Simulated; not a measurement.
**HfOs: a single-point run**

Aim: a sound single-point run of HfOs. The structure is shown as the input types it.

Program: an electronic-structure code. Level of theory: DFT, PBE, all-electron PAW with datasets made for the crystal, scalar-relativistic. These are calculated values, not measurements.

## 1. The structure to begin with

It takes space group P4/mmm (No. 123, tetragonal). The conventional cell has a = 2.301 Å, b = 2.301 Å, c = 2.267 Å, α = 90.00°, β = 90.00°, γ = 90.00°. Around Hf (site symmetry 4/mmm) lie 8 Os at 1.98 Å and 6 Hf at 2.27 to 2.30 Å. Around Os (site symmetry 4/mmm) lie 8 Hf at 1.98 Å and 6 Os at 2.27 to 2.30 Å.

As a file:

```
CELL_PARAMETERS angstrom
2.30131 0.00000 0.00000
0.00000 2.30131 0.00000
0.00000 0.00000 2.26730
ATOMIC_POSITIONS crystal
Hf 0.00000 0.00000 0.00000
Os 0.50000 0.50000 0.50000
```

## 2. Input and run

Contents of input.yaml:

```yaml
crystal:
  lattice:
    - [2.3013095, 0.0, 0.0]
    - [0.0, 2.3013095, 0.0]
    - [0.0, 0.0, 2.2673]
  atoms:
    - { symbol: Hf, position: [0.0, 0.0, 0.0] }
    - { symbol: Os, position: [0.5, 0.5, 0.5] }
kpoints:
  mp_grid: { grid: [10, 10, 10] }
scf:
  occupations: { method: fermi_dirac, width: 0.05 }
  max_iter: 80
hamiltonian:
  xc: pbe
  pseudopotentials: { kind: all_electron, datasets: crystal }
output:
  forces: true
  stress: true
  eigenvalues: true
  efg: { contact_densities: true }
```

Run with:

```
$ dft run input.yaml --threads 1 --pin off --max-ram 2048MiB --backend cpu --events-out ev --progress --plain --runs-dir out
```

What happens when this is run?

The program finished normally, with warnings (crystal datasets made, gradients without spin orbit). It gives a pressure of 2081 GPa, which is large; a structure far from rest gives such values too, whatever the setting.

The structure was scaled down until the atoms press into each other. The shortest distance in the input is 1.98 Å, between atoms 1 (Hf) and 2 (Os).

What to do: use the intended lattice or bond lengths.

Timing: of two timed runs behind this (inputs of 2 atoms), the shorter took 32 s of wall time and the longer 34 s, on one thread of Intel Xeon 6975P-C (Granite Rapids). The hosts were shared with other jobs. The program was a development build.
